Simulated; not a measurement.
## A series in volume scale on TaN

Free energy against uniform scaling of the volume at fixed shape and fractions; periodic cell, basis, potentials, k mesh and filling as listed. The results are calculated, by an electronic-structure code.

The cell before it is scaled or strained (space group P-6m2, No. 187):
```
CELL_PARAMETERS angstrom
2.93800 0.00000 0.00000
-1.46900 2.54440 0.00000
0.00000 0.00000 2.88300
ATOMIC_POSITIONS crystal
Ta 0.33333 0.66667 0.50000
N 0.00000 0.00000 0.00000
```

Settings of every row: functional RPBE; dispersion none; accuracy medium; potentials norm-conserving; wave cutoff 1240 eV; density cutoff 4960 eV; k mesh 9x9x8; k shift 0x0x0; occupations fermi dirac; smearing width 0.15 eV; spin none; SCF threshold exponent -7.

Limits: coarse k mesh, up to 40 meV an atom off; stress loosely converged; typed digits lower the symmetry; no spin-orbit coupling, which can matter with elements this heavy.

```
row  volume scale  V (Å³/atom)  energy above lowest point (meV/atom)  pressure (GPa)
  1           0.9        9.698                                 213.2           56.36
  2         0.925        9.968                                 130.7           42.07
  3          0.95       10.237                                  70.7           29.53
  4         0.975       10.506                                  30.5           18.53
  5             1       10.776                                   7.6            8.88
  6         1.025       11.045                                     0             0.4
  7          1.05       11.315                                     ?               ?
  8         1.075       11.584                                  23.2          -13.57
  9           1.1       11.853                                  50.9          -19.29
```

Question: what energy above lowest point and pressure should row 7 give?

Worked fit of energy above lowest point. Take u = (V_r/V)^(2/3) − 1 with V_r = 10.641 Å³ an atom, which is twice the finite (Eulerian) strain; such expansions in the strain, on which the Birch-Murnaghan equation of state is built, carry the rest volume and the bulk modulus. The shown rows have u = 0.06382, 0.04452, 0.02614, 0.00855, -0.00837, -0.02454, -0.05503, -0.06939. Least squares give energy above lowest point = 17.06 + 1350.9 × u + 26764 × u² + 3737 × u³ meV/atom; a parabola predicts inner rows, each left out in turn, worse (root mean square 0.28 against 0.1 meV/atom). The rows lie off it by -0.1, 0.1, 0.0, -0.1, 0.0, 0.0, 0.1, 0.0. Its lowest point lies at u = -0.0254, or V = 11.06 Å³ an atom, and the curvature there gives the bulk modulus at fixed shape and fractions, B = (4/9)(1 + u)² E″(u)/V = 324 GPa. Letting shape and atoms relax would as a rule lower it, by much in layered, chain or molecular crystals. The withheld row has u = -0.04012, so the fit gives 17.06 + 1350.9 × (-0.04012) + 26764 × (-0.04012)² + 3737 × (-0.04012)³ = 5.7 meV/atom.

The calculation gave 5.7 meV/atom. The fit meets it to the printed digit.

Worked fit of pressure. Take u = (V_r/V)^(2/3) − 1 with V_r = 10.641 Å³ an atom, which is twice the finite (Eulerian) strain; such expansions in the strain, on which the Birch-Murnaghan equation of state is built, carry the rest volume and the bulk modulus. The shown rows have u = 0.06382, 0.04452, 0.02614, 0.00855, -0.00837, -0.02454, -0.05503, -0.06939. Least squares give pressure = 13.551 + 571.89 × u + 1489.2 × u² + 974 × u³ GPa; a parabola predicts inner rows, each left out in turn, worse (root mean square 0.072 against 0.02 GPa). The rows lie off it by -0.01, 0.02, -0.01, -0.02, 0.01, 0.00, 0.00, 0.00. The pressure vanishes at u = -0.0253, or V = 11.06 Å³ an atom, and there the bulk modulus at fixed shape and fractions is B = −V dP/dV = (2/3)(1 + u) dP/du = 324 GPa. Letting shape and atoms relax would as a rule lower it, by much in layered, chain or molecular crystals. The withheld row has u = -0.04012, so the fit gives 13.551 + 571.89 × (-0.04012) + 1489.2 × (-0.04012)² + 974 × (-0.04012)³ = -7.06 GPa.

The calculation gave -7.04 GPa. The fit lies 0.02 GPa (0.026 % of the column's range) below it; its largest miss of a shown row is 0.02 GPa.

Timing: 9 timed runs behind this (inputs of 2 atoms) needed 11 to 14 s of wall time each (median 12 s), on one thread (processor not recorded). The program was a development build.
